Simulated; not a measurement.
## SiO2 with an O vacancy — gradients around a point defect

Defect: an O vacancy, cell charge +2, 53 atoms; a supercell of SiO2 (quartz type, P3_121) built from a structure deposited in the COD, with the ions relaxed around the defect (PBE).

```
Si O
1.0
     7.16250    4.13527    0.00000
    -7.16250    4.13527    0.00000
     0.00000    0.00000   10.60920
Si O
18 35
Direct
  0.12680 0.77270 0.43978
  0.14027 0.84067 0.91683
  0.48826 0.51979 0.41825
  0.47014 0.50560 0.91689
  0.82276 0.18720 0.42035
  0.81144 0.17297 0.91114
  0.13877 0.30622 0.07911
  0.15623 0.30165 0.58271
  0.47830 0.97023 0.07730
  0.49938 0.97321 0.59053
  0.81473 0.64125 0.08774
  0.81169 0.62869 0.58935
  0.45819 0.29453 0.17057
  0.35796 0.17284 0.75056
  0.69013 0.85783 0.25396
  0.70144 0.84236 0.75755
  0.02624 0.51418 0.24881
  0.03297 0.50963 0.75055
  0.21493 0.04916 0.86250
  0.57140 0.73501 0.37515
  0.57914 0.72217 0.88018
  0.90952 0.40541 0.37459
  0.88656 0.38312 0.86002
  0.24339 0.19388 0.12595
  0.24072 0.17154 0.62720
  0.54437 0.83786 0.14438
  0.56664 0.83268 0.64252
  0.88396 0.50332 0.14027
  0.91667 0.51340 0.62545
  0.25914 0.84490 0.04075
  0.28440 0.83808 0.53965
  0.58142 0.47722 0.05290
  0.60520 0.49869 0.53452
  0.92733 0.17067 0.03550
  0.94428 0.17000 0.53373
  0.50887 0.40637 0.29953
  0.49049 0.38162 0.80879
  0.82753 0.07119 0.29808
  0.84018 0.05465 0.80050
  0.16162 0.73193 0.29958
  0.16194 0.71786 0.80605
  0.52150 0.14119 0.17563
  0.49698 0.09984 0.70502
  0.81876 0.77731 0.19638
  0.82649 0.75536 0.70787
  0.15904 0.44077 0.19650
  0.16700 0.43225 0.70084
  0.27416 0.43332 0.46337
  0.26190 0.44107 0.96285
  0.61112 0.10371 0.47135
  0.59380 0.07566 0.95103
  0.93988 0.77162 0.47203
  0.92192 0.74953 0.96236
```

Sites (sets of like atoms) are named by element and the number of their first atom in this list.

The vacancy sits at fractional position (0.2320, 0.0561, 0.3650).

Level of theory: DFT, PBE, plane waves and PAW (field gradients read without the response of the frozen cores, which leaves them typically 4 to 6 % off), scalar-relativistic, 420 eV cutoff, Γ-centred 3×3×2 k-points, Fermi–Dirac smearing 0.01 eV, cell charge +2.

Conventions: |V_zz| ≥ |V_yy| ≥ |V_xx|, η = (V_xx − V_yy)/V_zz, C_Q = eQV_zz/h.

Moments used: Q(17O) = -25.58 mb. A dash for C_Q marks nuclei without such a moment.

Q: What gradients do the nuclei at and around the defect feel?

A: The run is not spin-polarised.

| site | atoms alike | distance (Å) | to the next image (Å) | V_zz (10²¹ V/m²) | η | C_Q (MHz) |
| --- | --- | --- | --- | --- | --- | --- |
| Si1 | 1 | 2.20 | 6.46 | 12.37 | 0.03 | – |
| O40 | 1 | 2.54 | 5.94 | 7.89 | 0.86 | -4.88 |
| O52 | 1 | 2.64 | 5.99 | 7.74 | 0.92 | -4.78 |
| O36 | 1 | 2.74 | 5.74 | 10.31 | 0.11 | -6.38 |
| O24 | 1 | 2.76 | 7.61 | 7.90 | 0.61 | -4.89 |
| O31 | 1 | 2.77 | 6.53 | 9.99 | 0.45 | -6.18 |
| Si13 | 1 | 2.82 | 6.68 | 5.59 | 0.16 | – |
| O42 | 1 | 2.93 | 6.57 | 8.67 | 0.42 | -5.36 |
| O25 | 1 | 2.93 | 7.86 | 8.73 | 0.47 | -5.40 |
| O48 | 1 | 3.14 | 5.43 | 8.80 | 0.34 | -5.44 |
| O50 | 1 | 3.17 | 5.46 | 8.98 | 0.40 | -5.55 |
| Si8 | 1 | 3.34 | 6.38 | -0.72 | 0.88 | – |
| Si6 | 1 | 6.29 | 6.52 | 0.85 | 0.84 | – |
| O23 | 1 | 7.04 | 7.12 | 8.97 | 0.37 | -5.55 |

The nearest sites are listed, then the nearest (where missing) and the farthest of each element: 14 of 53 sites, with |V_zz| up to 11.30 on the others.

In the pure host the sites of O and Si aren't cubic and carry a gradient already, which isn't given here, so their values aren't the defect's effect alone.

The defect repeats with the cell of 53 atoms, so it feels its images. Si6 and O23 lie about as near to a second image as to the first, so V_zz and η there (zeros too) aren't those beside a lone defect. A uniform background compensates the cell's charge. The cell keeps the host's lattice, and with the defect in it the PBE pressure is 7 GPa (in a charged cell this depends on the convention for the mean potential). Where η is near 1 the sign of V_zz means little.

The relaxation (12 steps) took 5.7 min of wall time (22 min of CPU time) and 3.2 GiB at its peak, on 4 threads of Intel Xeon Platinum 8259CL CPU @ 2.50GHz (Skylake/Cascade Lake) (x86_64; 16 cores open to the job, memory cap 8.0 GiB, no GPU), a shared host with a load of 0.3 a core.
